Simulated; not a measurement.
How the vibrations of TaN change with volume

All numbers below come from DFT LDA, scalar-relativistic, plane waves, PAW. Cutoff 420 eV, 16×16×16 k-points (Γ-centred), Fermi-Dirac smearing of 0.15 eV. No spin polarisation. Phonons by linear response, acoustic sum rule imposed.

The cell, relaxed at this level:
```cif
data_structure
_symmetry_space_group_name_H-M 'Fm-3m'
_symmetry_Int_Tables_number 225
_cell_length_a 4.3494
_cell_length_b 4.3494
_cell_length_c 4.3494
_cell_angle_alpha 90.000
_cell_angle_beta 90.000
_cell_angle_gamma 90.000
_cell_volume 82.28
loop_
_atom_site_label
_atom_site_type_symbol
_atom_site_symmetry_multiplicity
_atom_site_Wyckoff_symbol
_atom_site_fract_x
_atom_site_fract_y
_atom_site_fract_z
_atom_site_occupancy
Ta1 Ta 4 b 0.50000 0.00000 0.00000 1
N1 N 4 a 0.00000 0.00000 0.00000 1
```

In a metal, frequencies depend on the k mesh and the smearing, soft modes most. Spin–orbit coupling is left out, which can shift energies with elements as heavy as these.

Cells at 0.98 and 1.02 times the equilibrium volume were relaxed in shape and atoms as far as symmetry leaves them free; γ = −d ln ν / d ln V, modes matched by rank.

Problem. Give the optical frequencies at Γ (cm⁻¹) at the three volumes and the mode Grüneisen parameters.

Solution.
```csv
0.98 V,V,1.02 V,γ,degeneracy
449,423,397,3.09,3
```

Problem. What pressures hold the two strained cells, and what bulk modulus follows?

Solution. 7.91 GPa at 0.98 V and -7.09 GPa at 1.02 V, so B = −dP/d ln V ≈ 375 GPa.

This rock-salt form isn't the usual stable structure of the compound.

Wall time of the runs, where recorded: LDA single point (2 runs, 2 atoms), 3.6 to 3.8 s each on one thread of Intel Xeon Platinum 8259CL (Skylake/Cascade Lake); LDA cell relaxation (2 atoms), 7.2 s on one thread of Intel Xeon 6975P-C (Granite Rapids); LDA phonon run (3 runs), 36 to 38 s each on one thread of Intel Xeon Platinum 8259CL (Skylake/Cascade Lake). This isn't a like-for-like benchmark. The hosts were shared with other jobs. The program was a development build.
